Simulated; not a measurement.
**VF2 (P4_2/mnm): one cell, several electronic states**

All numbers are calculated (LDA+U, U = 3.0 eV, J = 0.9 eV (Liechtenstein form) on V d, fully localised double counting, scalar-relativistic datasets, 420 eV, PAW set soft_2 (made for PBE), 4×4×6 mesh, Gaussian smearing of 0.05 eV) with a plane-wave PAW code.

```
V F
1.0
     4.80300    0.00000    0.00000
     0.00000    4.80300    0.00000
     0.00000    0.00000    3.23500
V F
2 4
Direct
  0.00000 0.00000 0.00000
  0.50000 0.50000 0.50000
  0.30500 0.30500 0.00000
  0.19500 0.80500 0.50000
  0.69500 0.69500 0.00000
  0.80500 0.19500 0.50000
```

The structure is that of a cell as deposited in COD, unrelaxed.

Cell and atoms stay fixed, and the cell was started in 17 ways, without spin–orbit coupling. The starts were built for 3 d electrons on V, a formal count that the converged states needn't keep. Starting moments of the plain starts: V1 3.00; V2 3.00 μB (atoms counted from 1).

Energies count from the lowest free state found; constrained states (a lock kept on the moments, or spin off) can lie above or below free ones. A natural orbital (eigenvector of a shell's occupation matrix) is counted as filled above 0.75 (0.9 in a metal) and as partly filled from 0.35 up to that; ↑ and ↓ are the spin channels.

```csv
state,reached from,ΔE (meV/atom),gap (eV),P (GPa),cell spin moment (μB),site spin moments (μB; Gaussian-weighted where vectors),shell filling,Hubbard energy (eV/cell),flags
1,"ferrimagnetic site moments held at V1 2.22; V2 -0.89 μB at first, then free; antiferromagnetic start, free; antiferromagnetic site moments held at V1 2.22; V2 -2.22 μB at first, then free",0.0,2.23,-5.7,0.00,"V 2.21, -2.21","V 3↑ 0↓, 3.52 e; V 0↑ 3↓, 3.52 e",0.22,–
2,antiferromagnetic directions held (constrained),0.0,2.23,-5.7,0.00,"V 2.21, -2.21","V 3↑ 0↓, 3.52 e; V 0↑ 3↓, 3.52 e",0.22,–
3,"canted directions held, 30° (constrained)",1.0,1.52,–,5.79,largest 2.42,"V 3 filled of 10 spin orbitals, 3.52 e",0.23,–
4,"ferromagnetic start, free, natural orbitals of the symmetric run filled by rank; ferromagnetic start, free, symmetry kept, no search; ferromagnetic start, free, default search",1.1,1.49,-5.6,6.00,V 2.22,"V 3↑ 0↓, 3.52 e",0.23,–
5,ferrimagnetic site moments held at V1 2.22; V2 -1.11 μB (constrained),186.9,metal,–,1.70,"V 2.22, -1.11","V 3↑ 0↓, 3.53 e; V 0↑(+1 partly) 2↓, 3.53 e",0.12,lock stalled near its target
6,"total moment held at first, then free, 3.00 μB per cell",192.3,1.21,-6.2,2.00,V 0.74,"V 2↑ 1↓, 3.54 e",-0.57,–
7,site moments held at V1 0.67; V2 0.67 μB (constrained),201.6,1.68,–,2.00,V 0.68,"V 2↑ 1↓, 3.54 e",-0.56,–
8,site moments held at V1 1.78; V2 1.78 μB (constrained),251.9,metal,–,5.32,V 1.78; F 0.09,"V 2↑(+1 partly) 0↓, 3.57 e",0.74,lock stalled near its target
9,"total moment locked, 1.50 μB per cell (constrained)",307.7,metal,-6.6,1.50,V 0.57,"V 1↑(+1 partly) 1↓, 3.52 e",-0.06,–
10,"total moment locked, 4.50 μB per cell (constrained)",368.2,metal,-6.8,4.50,V 1.71,"V 2↑(+1 partly) 0↓(+1 partly), 3.53 e",1.22,–
11,"total moment locked, 6.60 μB per cell (constrained)",390.6,metal,-1.1,6.60,V 2.25; F 0.12,"V 3↑ 0↓, 3.55 e",0.30,–
12,no spin polarisation,970.4,metal,-10.5,0.00,under 0.05,"V 0 filled, 2 partly in each spin, 3.57 e",3.03,–
13,"total moment locked at zero, no site moments, 0.00 μB per cell (constrained)",970.4,metal,-10.5,0.00,under 0.05,"V 0↑(+2 partly) 0↓(+2 partly), 3.57 e",3.03,–
```

The lowest free state (state 1) has 3 d electrons in filled orbitals, 3 of them unpaired, the high-spin filling, a gap of 2.23 eV. Its natural occupations are V1 spin up: 0.11 0.12 0.99 0.99 1.00; V1 spin down: 0.03 0.04 0.04 0.11 0.11; V2 spin up: 0.03 0.04 0.04 0.11 0.11; V2 spin down: 0.11 0.12 0.99 0.99 1.00. Since all bands are wholly filled or empty, the fractional occupations (0.11, 0.12) come from mixing of the shell with the neighbours' orbitals (covalency), not from partly filled bands.

State 6 lies 192.3 meV/atom higher, or 1.15 eV per cell. It has 3 filled d spin orbitals, 1 more of one spin than of the other, a gap of 1.21 eV and a whole-number cell moment of 2 μB, as a collinear insulator must have; natural occupations V1 spin up: 0.04 0.11 0.12 0.99 0.99; V1 spin down: 0.03 0.04 0.11 0.11 1.00; V2 spin up: 0.04 0.11 0.12 0.99 0.99; V2 spin down: 0.03 0.04 0.11 0.11 1.00. On V1, N↑ − N↓ is 0.97 in size in state 6 against 2.89 in state 1: with fewer parallel spins, state 6 lacks part of the exchange energy behind Hund's first rule. They differ in magnetic order (signs of the magnetic ions' moments, up to an overall flip, +− in state 1, ++ in state 6) and in their orbitals (elements of the occupation matrices differ by up to 0.96). A third run (ferromagnetic start, free, symmetry kept, no search) has the order of state 6 and the orbitals of state 1 (matrices equal within 0.01); it lies 1.1 meV/atom higher than state 1, and state 6 lies 191.3 meV/atom higher than it. So of the 192.3 meV/atom the spin state and orbitals give 191.3 and the order of the moments 1.1: the difference is almost all the shell's spin state. The Hubbard term of the energy is 0.22 eV per cell in state 1 and -0.57 eV in state 6. Of the difference of 1.15 eV per cell, the Hubbard term gives -0.79 eV and all other terms 1.95 eV, so the other terms decide the order against the Hubbard term. In the Liechtenstein form the double counting takes out a Hund's exchange of the size of J, which can exceed what the functional holds; that favours the lower spin, so the cost of lowering it is probably understated. The other terms are taken on each state's own density, so they aren't the result of a run without U.

Opposed moments on the two ions of this cell turn none of the 2 nearest magnetic neighbours at 3.23 Å against each other, so an order that turns all of them can't form here.

In the lowest free state the fixed cell carries a pressure of -5.7 GPa (the cell is larger than this level of theory would relax to) and forces up to 0.11 eV/Å; relaxing would change energies and could change the order of close states.

The lowest state found needn't be the ground state of this level of theory. For metallic states the mesh is coarse, so energy differences carry some meV/atom. U wasn't fitted or computed for this material, so the results show what this U gives and needn't match the real solid. Stress under a held lock on site moments or directions isn't converged. A gap on the mesh alone may shrink between mesh points. Site moments are integrated in small spheres and here fall short of the shell's N↑ − N↓.

Run times: 17 timed runs behind this (inputs of 6 atoms) needed 2.3 to 48 s of wall time each (median 5.7 s), on 4 threads of Arm Neoverse V1. Launch command: `dft run input.yaml --threads 4 --pin off --max-ram 6144MiB --backend cpu --events-out ev --progress --plain --runs-dir out`. The hosts were shared with other jobs. The program was a development build.
